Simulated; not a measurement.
**P interstitial in AlP**

One table from this session's results is given with a row withheld; the runs are named, their logs left out.

Method: DFT PBE, scalar-relativistic, plane waves, PAW.

1 further run of the same task is left out (set aside as unsound or not needed).

### The system as given

It takes space group P6_3mc (No. 186, hexagonal). The conventional cell has a = 3.888 Å, b = 3.888 Å, c = 6.381 Å, α = 90.00°, β = 90.00°, γ = 120.00°. Al (site symmetry 3m) is surrounded by 4 P at 2.38 to 2.39 Å. P (site symmetry 3m) is surrounded by 4 Al at 2.38 to 2.39 Å.

Structure file:

```
CELL_PARAMETERS angstrom
3.88762 0.00000 0.00000
-1.94381 3.36678 0.00000
0.00000 0.00000 6.38084
ATOMIC_POSITIONS crystal
Al 0.33333 0.66667 0.00005
Al 0.66667 0.33333 0.50005
P 0.33333 0.66667 0.37495
P 0.66667 0.33333 0.87495
```

It goes back to an entry of the Materials Project, which need not be the stable form.

This cell was relaxed beforehand with the same method: volume 20.88 Å³/atom, gap on the mesh 1.96 eV.

The host's static dielectric tensor, from an earlier linear-response run, has a mean of 10.48.

The perfect supercell (rows -2 0 -1; 2 2 -1; 0 -2 -1 in vectors of this cell) comes from an earlier run at this level (48 atoms, E(σ→0) -31066.4668 eV, gap 2.33 eV on its own mesh).

Set-up of the first run:

input.yaml

```yaml
crystal:
  lattice:
    - [-7.7752448378, -1.0e-10, -6.3808424444]
    - [3.8876224188, 6.7335595502, -6.3808424444]
    - [3.887622419, -6.7335595501, -6.3808424444]
  atoms:
    - { symbol: Al, position: [0.8333177203, 0.4999843869, 0.6666510536] }
    - { symbol: Al, position: [0.4999843869, 0.1666510536, 0.3333177203] }
    - { symbol: Al, position: [0.6666510536, 0.3333177203, 0.9999843869] }
    - { symbol: Al, position: [0.1666510536, 0.3333177203, 0.4999843869] }
    - { symbol: Al, position: [0.6666510536, 0.8333177203, 0.4999843869] }
    - { symbol: Al, position: [0.3333177203, 0.4999843869, 0.1666510536] }
    - { symbol: Al, position: [0.9999843869, 0.1666510536, 0.8333177203], spin: 0.1 }
    - { symbol: Al, position: [0.8333177203, 0.9999843869, 0.1666510536], spin: 0.1 }
    - { symbol: Al, position: [0.4999843869, 0.6666510536, 0.8333177203] }
    - { symbol: Al, position: [0.3333177203, 0.9999843869, 0.6666510536] }
    - { symbol: Al, position: [0.9999843869, 0.6666510536, 0.3333177203] }
    - { symbol: Al, position: [0.1666510536, 0.8333177203, 0.9999843869], spin: 0.1 }
    - { symbol: Al, position: [0.4999843869, 0.3333177203, 0.6666510536] }
    - { symbol: Al, position: [0.1666510536, 0.9999843869, 0.3333177203] }
    - { symbol: Al, position: [0.3333177203, 0.1666510536, 0.9999843869] }
    - { symbol: Al, position: [0.8333177203, 0.1666510536, 0.4999843869] }
    - { symbol: Al, position: [0.3333177203, 0.6666510536, 0.4999843869] }
    - { symbol: Al, position: [0.9999843869, 0.3333177203, 0.1666510536] }
    - { symbol: Al, position: [0.6666510536, 0.9999843869, 0.8333177203] }
    - { symbol: Al, position: [0.4999843869, 0.8333177203, 0.1666510536] }
    - { symbol: Al, position: [0.1666510536, 0.4999843869, 0.8333177203] }
    - { symbol: Al, position: [0.9999843869, 0.8333177203, 0.6666510536] }
    - { symbol: Al, position: [0.6666510536, 0.4999843869, 0.3333177203] }
    - { symbol: Al, position: [0.8333177203, 0.6666510536, 0.9999843869] }
    - { symbol: P, position: [0.7083489464, 0.3750156131, 0.5416822797] }
    - { symbol: P, position: [0.3750156131, 0.0416822797, 0.2083489464] }
    - { symbol: P, position: [0.5416822797, 0.2083489464, 0.8750156131] }
    - { symbol: P, position: [0.0416822797, 0.2083489464, 0.3750156131] }
    - { symbol: P, position: [0.5416822797, 0.7083489464, 0.3750156131] }
    - { symbol: P, position: [0.2083489464, 0.3750156131, 0.0416822797] }
    - { symbol: P, position: [0.8750156131, 0.0416822797, 0.7083489464], spin: 0.1 }
    - { symbol: P, position: [0.7083489464, 0.8750156131, 0.0416822797], spin: 0.1 }
    - { symbol: P, position: [0.3750156131, 0.5416822797, 0.7083489464] }
    - { symbol: P, position: [0.2083489464, 0.8750156131, 0.5416822797] }
    - { symbol: P, position: [0.8750156131, 0.5416822797, 0.2083489464] }
    - { symbol: P, position: [0.0416822797, 0.7083489464, 0.8750156131], spin: 0.1 }
    - { symbol: P, position: [0.3750156131, 0.2083489464, 0.5416822797] }
    - { symbol: P, position: [0.0416822797, 0.8750156131, 0.2083489464], spin: 0.1 }
    - { symbol: P, position: [0.2083489464, 0.0416822797, 0.8750156131], spin: 0.1 }
    - { symbol: P, position: [0.7083489464, 0.0416822797, 0.3750156131] }
    - { symbol: P, position: [0.2083489464, 0.5416822797, 0.3750156131] }
    - { symbol: P, position: [0.8750156131, 0.2083489464, 0.0416822797], spin: 0.1 }
    - { symbol: P, position: [0.5416822797, 0.8750156131, 0.7083489464] }
    - { symbol: P, position: [0.3750156131, 0.7083489464, 0.0416822797] }
    - { symbol: P, position: [0.0416822797, 0.3750156131, 0.7083489464] }
    - { symbol: P, position: [0.8750156131, 0.7083489464, 0.5416822797] }
    - { symbol: P, position: [0.5416822797, 0.3750156131, 0.2083489464] }
    - { symbol: P, position: [0.7083489464, 0.5416822797, 0.8750156131] }
    - { symbol: P, position: [0.9404761905, 0.9404761905, 0.9404761905], spin: 0.1 }
  host:
    lattice:
      - [3.8876224189, 0.0, 0.0]
      - [-1.9438112095, 3.3667797751, 0.0]
      - [0.0, 0.0, 6.3808424444]
    atoms:
      - { symbol: Al, position: [0.3333333333, 0.6666666667, 4.68392e-05] }
      - { symbol: Al, position: [0.6666666667, 0.3333333333, 0.5000468392] }
      - { symbol: P, position: [0.3333333333, 0.6666666667, 0.3749531608] }
      - { symbol: P, position: [0.6666666667, 0.3333333333, 0.8749531608] }
basis:
  ecutwfc: 420
  xc_grid: 2
kpoints:
  mp_grid: { grid: [2, 2, 2], shift: [0.5, 0.5, 0.5] }
hamiltonian:
  xc: pbe
scf:
  occupations: { method: gaussian, width: 0.01 }
output:
  forces: true
  stress: false
  eigenvalues: true
  populations: true
  charged_corrections:
    defect_position: [0.94047619, 0.94047619, 0.94047619]
    epsilon: [[10.2174, 0.0, 0.0], [0.0, 10.2174, 0.0], [0.0, 0.0, 10.9919]]
  write_density: true
  write_potential: true
  elf: true
  volumetric_format: npy
magnetization:
  spin_polarized: true
relax:
  adjacent_minimum: "off"
  f_tol: 0.025
  max_steps: 45
```

Command:

```
$ dft run input.yaml --threads 4 --pin off --max-ram 6144MiB --backend cpu --events-out ev --progress --plain --runs-dir out
```

Steps of the session up to this table: Charge state 0; Charge state +1; Relaxing the defect, charge +2; Relaxing the defect, charge +3.

One table of the session follows, with a row left open; its other results are not shown here.

It belongs to the step «Formation energy and levels». 

| charge | E(defect cell) - E(host) (eV) | image and alignment correction (eV) | over the neutral state, Fermi level at the valence top (eV) | formation energy (eV) | moment over the host's (μB) |
| --- | --- | --- | --- | --- | --- |
| +3 | -769.860 | 2.069 | -1.701 | 2.57 | 0.00 |
| +2 | ? | ? | ? | ? | ? |
| +1 | -758.288 | 0.375 | -1.617 | 2.66 | 0.00 |
| 0 | -751.400 | 0.000 | 0.000 | 4.27 | 3.00 |

**Question.** Estimate the row for charge = +2.

Worked estimate for «E(defect cell) - E(host) (eV)». A straight line through the neighbours (3, -769.860) and (1, -758.288) gives -769.860 + (-758.288 + 769.860) × (2 − 3) / (1 − 3) = -764.074; a parabola fitted to 3 rows on both sides gives -764.441.

**Answer.** E(defect cell) - E(host) (eV): -764.034; image and alignment correction (eV): 1.082; over the neutral state, Fermi level at the valence top (eV): -1.759; formation energy (eV): 2.51; moment over the host's (μB): 1.00. In «E(defect cell) - E(host) (eV)» the line misses by -0.040 and the parabola by -0.407.

Atoms are taken from and returned to the elements' standard states: P -755.674 eV an atom at this level. Charged cells are corrected for image charges with the static dielectric tensor and aligned with the host's potential at far atoms (dft place-levels); the valence top of the host lies at 4.896 eV on the runs' scale, and no band-filling term is added.

Limits of these values: Warnings in the runs' records: field response mesh resolution.

Time and hardware: 7 of the runs behind this needed 2.1 s to 3.2 min of wall time each (median 85 s), on 4 threads of various Arm Neoverse and Intel Xeon processors. For example: PBE single point (48 atoms), 4.6 s; PBE phonon run, 22 s; PBE relaxation (4 runs, 49 atoms), 85 s to 3.2 min each. This isn't a like-for-like benchmark. The machines were shared, and the program was a development build.
